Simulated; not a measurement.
## How far is PAW off for VH2?

```xyz
3
Lattice="0.0000 2.1355 2.1355 2.1355 0.0000 2.1355 2.1355 2.1355 0.0000" Properties=species:S:1:pos:R:3 pbc="T T T"
V     0.0000    0.0000    0.0000
H     1.0677    1.0677    1.0677
H     3.2032    3.2032    3.2032
```

Atoms are numbered in the order listed.

The cell comes from COD entry 1538936, which wasn't checked; take it as a given geometry.

Levels of theory: DFT, PBE, PAW with the program's default frozen-core files, scalar-relativistic; DFT, PBE, all-electron PAW with datasets made for the crystal, scalar-relativistic; DFT, PBE, all-electron LAPW, scalar-relativistic.

For PAW: a Γ-centred 13×13×13 k mesh, Fermi–Dirac smearing of 0.08 eV, cutoff 420 eV, spin-polarised from start moments V1 1.5 μB (the moments died away, and the run ended non-magnetic). The crystal-made all-electron datasets (AE datasets) take a cutoff of 380 eV at this cell. LAPW targets a basis error of 1 meV/atom. The runs share mesh, smearing and spin set-up. Plane-wave (PAW) pressures include the program's estimate of the Pulay term.

Stress and pressure are positive in compression.

Levels count from the Fermi level.

```json
{"quantity": "pressure (GPa)", "PAW": "-6.77", "AE datasets": "-6.82", "LAPW": "-6.82"}
{"quantity": "highest filled level at Γ (eV)", "PAW": "-0.920", "AE datasets": "-0.919", "LAPW": "-0.920"}
{"quantity": "lowest empty level at Γ (eV)", "PAW": "0.735", "AE datasets": "0.736", "LAPW": "0.736"}
{"quantity": "highest filled level at U (eV)", "PAW": "-2.743", "AE datasets": "-2.742", "LAPW": "-2.742"}
{"quantity": "lowest empty level at U (eV)", "PAW": "0.774", "AE datasets": "0.773", "LAPW": "0.773"}
{"quantity": "highest filled level at K (eV)", "PAW": "-2.743", "AE datasets": "-2.742", "LAPW": "-2.742"}
{"quantity": "lowest empty level at K (eV)", "PAW": "0.774", "AE datasets": "0.773", "LAPW": "0.773"}
```

PAW's pressure differs from the LAPW value by +0.05 GPa.

Time and hardware: 3 timed runs behind this (inputs of 3 atoms) needed 15 to 22 s of wall time each, on one thread (processor not recorded). The program was a development build.
